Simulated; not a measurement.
Crystal: MnSe.

```
CELL_PARAMETERS angstrom
0.00000 2.73429 2.73429
2.73429 0.00000 2.73429
2.73429 2.73429 0.00000
ATOMIC_POSITIONS crystal
Se 0.50000 0.50000 0.50000
Mn 0.00000 0.00000 0.00000
```

The cell is a database's computed one.

Base run:

```yaml
Program: an electronic-structure code
Functional: BLYP
Potentials_or_basis: built-in PAW
Cutoff: "420 eV (not typed: the program's choice for these potentials)"
k_mesh: 8 × 8 × 8
Occupations: fermi-dirac, width 0.05 eV
Spin: collinear spin, ferromagnetic start
Starting_moments: "[0.0, 4.0] μB"
```

Its results: band gap on the k mesh none (metal or under the smearing width); pressure 1.5 GPa; net moment 4.67 μB per cell; site moments Se +0.13; Mn +4.23 μB.

**Question.** The run is repeated on the same cell with these changes: functional from BLYP to r2SCAN; cutoff from 420 eV (not typed: the program's choice for these potentials) to 500 eV (not typed: the program's choice for these potentials). What comes out?

**Answer.** Band gap on the k mesh none (metal or under the smearing width); pressure 0.0 GPa; net moment 4.99 μB per cell; site moments Se +0.14; Mn +4.53 μB.

Caveats: a cell with one magnetic atom can't hold antiferromagnetic order, which such compounds often take; semilocal functionals often make such compounds metallic where correlation or magnetic order opens a gap, which also shifts bond lengths; the PAW data sets come from PBE, with cores solved anew for the run's functional, which leaves a small shift of forces and pressure; the magnetic or orbital state may not be the lowest (some runs).

Wall times with 2 atoms in the input: BLYP band structure, 5.5 s; r2SCAN band structure, 11 s. They ran on 2 threads of Arm Neoverse V1. Launch command: `dft run input.yaml --threads 2 --pin off --max-ram 5632MiB --backend cpu --events-out ev --progress --plain --runs-dir out`. Each time covers all that its run computed. The hosts were shared, and the program was a development build.
